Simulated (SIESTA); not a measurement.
TaS2 under changes of volume

One of the cells (20.191 Å³/atom); the others are scaled copies at fixed shape and fractional positions:

```xyz
6
Lattice="3.3385 0.0000 0.0000 -1.6693 2.8912 0.0000 0.0000 0.0000 12.5511" Properties=species:S:1:pos:R:3 pbc="T T T"
Ta    0.0000    0.0000    9.4133
Ta    0.0000    0.0000    3.1378
S     0.0000    1.9275    4.6874
S     1.6693    0.9637   10.9630
S     1.6693    0.9637    7.8637
S     0.0000    1.9275    1.5881
```

The cell is a database's computed one.

* Program: SIESTA 5.4.2
* Functional: LDA
* Potentials or basis: PseudoDojo 0.4 standard (PBE files, fully relativistic)
* Basis: DZP (energy shift 0.002 Ry)
* Grid cutoff: 800 Ry
* Energy shift: 0.002 Ry
* k mesh: 7 × 7 × 2
* Occupations: fermi-dirac, width 0.05 eV
* Spin: non-collinear spin, zero start, spin-orbit coupling
* Starting moments: [[0.0, 0.0, 0.0], [0.0, 0.0, 0.0], [0.0, 0.0, 0.0], [0.0, 0.0, 0.0], [0.0, 0.0, 0.0], [0.0, 0.0, 0.0]] μB

```tsv
volume (Å³/atom)	energy over the lowest point (meV/atom)	pressure (GPa)	largest force (eV/Å)
18.980	?	?	?
19.384	0.00	0.0	0.739
19.788	3.86	-2.9	0.379
20.191	14.71	-5.6	0.045
20.595	31.80	-7.9	0.262
20.999	54.42	-9.9	0.545
21.403	81.91	-11.8	0.806
```

Question: What does the run at 18.980 Å³/atom give?

Answer: Energy over the lowest point 4.03 meV/atom; pressure 3.3 GPa; largest force 1.128 eV/Å.

Worked out: A Birch-Murnaghan fit of order 3 (a polynomial in V^(-2/3)) to the other rows has its minimum at 19.38 Å³/atom, just outside them, with B0 = V·E''(V) = 151 GPa and B' = 4.8 at fixed shape and positions, which overstates the stiffness. It gives 4.07 meV/atom at 18.980 Å³/atom, against the run's 4.03, and -dE/dV = 3.3 GPa, against 3.3.

Energies are extrapolated to zero smearing.

Caveats: semicore shells carry a single zeta, which can move pressures by several GPa and volumes by a few percent; the potentials were made for another functional, which shifts forces and pressure; the basis of atomic orbitals isn't converged, which shifts pressures, moduli and gaps.

Time and hardware: 7 timed runs behind this (LDA single point with spin-orbit coupling; inputs of 6 atoms) took 5 to 6.3 min of wall time each (median 5.6 min), on one thread of Arm Neoverse V1. Launch command of the longest: `siesta < TaS2.fdf > TaS2.out 2>&1`. The hosts were shared with other jobs, which can slow a run.
